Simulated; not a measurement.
**A run on Ba3LaTa3O12**

```yaml
crystal:
  lattice:
    - [2.9058467581, 1.677691408, 9.3134954984]
    - [-2.9058467581, 1.677691408, 9.3134954984]
    - [0.0, -3.355382816, 9.3134954984]
  atoms:
    - { symbol: Ba, position: [0.710363, 0.710363, 0.710363] }
    - { symbol: Ba, position: [0.28802, 0.28802, 0.28802] }
    - { symbol: Ba, position: [0.13314, 0.13314, 0.13314] }
    - { symbol: La, position: [0.853938, 0.853938, 0.853938] }
    - { symbol: Ta, position: [0.576362, 0.576362, 0.576362] }
    - { symbol: Ta, position: [0.423385, 0.423385, 0.423385] }
    - { symbol: Ta, position: [0.999315, 0.999315, 0.999315] }
    - { symbol: O, position: [0.208331, 0.711231, 0.208331] }
    - { symbol: O, position: [0.208331, 0.208331, 0.711231] }
    - { symbol: O, position: [0.711231, 0.208331, 0.208331] }
    - { symbol: O, position: [0.795831, 0.288446, 0.795831] }
    - { symbol: O, position: [0.795831, 0.795831, 0.288446] }
    - { symbol: O, position: [0.288446, 0.795831, 0.795831] }
    - { symbol: O, position: [0.379549, 0.874639, 0.379549] }
    - { symbol: O, position: [0.379549, 0.379549, 0.874639] }
    - { symbol: O, position: [0.874639, 0.379549, 0.379549] }
    - { symbol: O, position: [0.623765, 0.12621, 0.623765] }
    - { symbol: O, position: [0.623765, 0.623765, 0.12621] }
    - { symbol: O, position: [0.12621, 0.623765, 0.623765] }
kpoints:
  mp_grid: { grid: [5, 5, 5] }
scf:
  occupations: { method: fermi_dirac, width: 0.02 }
  max_iter: 50
hamiltonian:
  xc: pbe
  pseudopotentials: { kind: nc }
output:
  forces: true
  stress: true
  populations: true
  efg:
    quadrupole_moments_barn: { Ba: 0.236, La: 0.206, Ta: 3.17, O: -0.02558 }
    contact_densities: true
magnetization:
  spin_polarized: true
  spin_orbit: true
```

```sh
dft run input.yaml --threads 1 --pin off --max-ram 2560MiB --backend cpu --events-out ev --progress --plain --runs-dir out
```

Q: Does this calculation finish, and if not, why?

A: The input was rejected before any iteration. The input holds spin-orbit coupling on scalar files. The program says:

```
Error: 3 input errors — fix all and re-run
  1. inconsistent input (magnetization.spin_orbit, magnetization.noncollinear): true requires noncollinear: true — spin–orbit coupling acts on 2-spinor wavefunctions; set both flags
  2. inconsistent input (magnetization.spin_orbit, hamiltonian.pseudopotentials.kind): true requires a fully-relativistic hamiltonian.pseudopotentials.kind (nc_fr or paw_fr), or kind: all_electron without datasets and paw, which then solves Dirac's equation on LAPW. paw_fr resolves this project's PAW files (source: dft) by j as it reads them
```

Against a sound input the change was `magnetization`: not typed → {spin_polarized: true, spin_orbit: true}; `hamiltonian.pseudopotentials`: {kind: paw} → {kind: nc}; `scf.max_iter`: not typed → 50.

With the sound settings the run converges and gives V_zz (10²¹ V/m²) Ba1 -2.45 (η 0.00), Ba2 -4.19 (η 0.00), Ba3 -2.89 (η 0.00), La -4.30 (η 0.00), Ta5 16.98 (η 0.00), Ta6 10.25 (η 0.00), among others; a site carries the number of its first atom in the input. Without spin–orbit coupling the gradients at and beside Ta can be off by some per cent, at some sites by more. With these PAW files V_zz is typically within 2 to 3 % of all-electron values, but misses above 10 % occur on Ta.
